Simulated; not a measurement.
A plane-wave DFT run (scalar-relativistic PAW potentials unless the input names others): input and command.

```yaml
crystal:
  lattice:
    - [-1.571, 1.571, -1.571]
    - [-1.571, -1.571, 1.571]
    - [0.0, 6.9911067812, 6.9911067812]
  atoms:
    - { symbol: Mo, position: [0.0, 0.0, 0.7864992157] }
    - { symbol: Mo, position: [0.5, 0.5, 0.1123570308] }
    - { symbol: Mo, position: [0.0, 0.0, 0.3370710924] }
    - { symbol: Mo, position: [0.5, 0.5, 0.561785154] }
basis:
  ecutwfc: 420
kpoints:
  mp_grid: { grid: [18, 18, 6] }
hamiltonian:
  xc: lda
scf:
  max_iter: 75
output:
  forces: true
  eigenvalues: true
  stress: true
```

```bash
dft run input.yaml --threads 2 --pin off --max-ram 5120MiB --backend cpu --events-out ev --progress --plain --runs-dir out
```

Task: What is wrong with this input?

Result: The program refuses it, because of no occupation method (scf.occupations: {"method": "gaussian", "width": 0.15} → not typed). With the sound run's settings it is accepted.

Abridged log:
```
Error: YAML parse error: `scf.occupations.method` is required: fixed only where the cell keeps a band gap throughout the run, explicit beside scf.occupations.values (under evaluate: without them), else a smearing such as fermi_dirac (scf.occupations.width is optional; its entry in the input reference gives the default)
```